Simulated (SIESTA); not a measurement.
Slab: Te4MoW3S4, a slab with vacuum.

```
W Te Mo S
1.0
     3.35754    0.00000    0.00000
    -1.67877    2.90772    0.00000
     0.00000    0.00000   39.95439
W Te Mo S
3 4 1 4
Direct
  0.33333 0.66667 0.65771
  0.00000 0.00000 0.47100
  0.00000 0.00000 0.09377
  0.00000 0.00000 0.23311
  0.33333 0.66667 0.51853
  0.33333 0.66667 0.42343
  0.00000 0.00000 0.32780
  0.33333 0.66667 0.28046
  0.00000 0.00000 0.61967
  0.33333 0.66667 0.13181
  0.33333 0.66667 0.05580
  0.00000 0.00000 0.69568
```

| Item | Value |
| --- | --- |
| Program | SIESTA 5.4.2 |
| Task | single point |
| Functional | PBEsol |
| Potentials or basis | PseudoDojo 0.4 standard (PBEsol files) |
| Basis | DZP (energy shift 0.003 Ry; two zetas on semicore shells) |
| Grid cutoff | 800 Ry |
| Energy shift | 0.003 Ry |
| k mesh | 9 × 9 × 1 |
| Occupations | fermi-dirac, width 0.05 eV |
| Spin | no spin polarisation |

On this cell: largest force 0.174 eV/Å; band gap on the k mesh 0.12 eV, indirect (least direct gap 0.17 eV).

The same run follows on a disturbed copy (atoms moved at random, drawn with an rms of 0.05 Å):

```
W Te Mo S
1.0
     3.35754    0.00000    0.00000
    -1.67877    2.90772    0.00000
     0.00000    0.00000   39.95439
W Te Mo S
3 4 1 4
Direct
  0.33308 0.68107 0.65684
  0.99562 0.00694 0.47123
  0.99487 0.00680 0.09403
  0.99748 0.00682 0.23194
  0.32339 0.65180 0.51858
  0.32520 0.66238 0.42216
  0.99349 0.00080 0.32898
  0.33244 0.65578 0.28155
  0.99772 0.00779 0.61914
  0.33435 0.66333 0.13318
  0.32749 0.66418 0.05628
  0.00000 0.99861 0.69538
```

What changes?

The energy moves by +11.3 meV/atom; largest force 1.096 eV/Å; band gap on the k mesh 0.09 eV, indirect (least direct gap 0.22 eV).

Forces on the atoms (eV/Å):
```
W    0.275 -0.558  0.423
W    0.164 -0.693 -0.833
W    0.415 -0.476  0.747
Te   0.186 -0.287  0.874
Te  -0.120  0.477  0.247
Te  -0.042  0.214  0.569
Te   0.250 -0.230 -0.026
Mo  -0.437  0.519 -0.833
S   -0.039  0.181 -0.153
S   -0.288  0.229 -0.673
S   -0.127  0.247 -0.002
S   -0.236  0.375 -0.341
```

Stress tensor (GPa, compression positive):
```
-2.17  0.17 -0.24
 0.17 -1.63  0.36
-0.24  0.36 -2.26
```

Caveats: short orbitals over semicore shells can move pressures by several GPa; spin-orbit coupling is left out, which moves the levels of the heavy elements; the basis of atomic orbitals isn't converged, which shifts pressures, moduli and gaps.

A k mesh can miss the band edges.

Of two timed runs behind this (PBEsol single point; inputs of 12 atoms), the shorter needed 3.3 min of wall time and the longer 3.7 min, on one thread of AMD EPYC 9R45 (Zen 5). Launch command: `siesta Te4MoW3S4.fdf > Te4MoW3S4.out 2>&1`. The hosts were shared with other jobs.
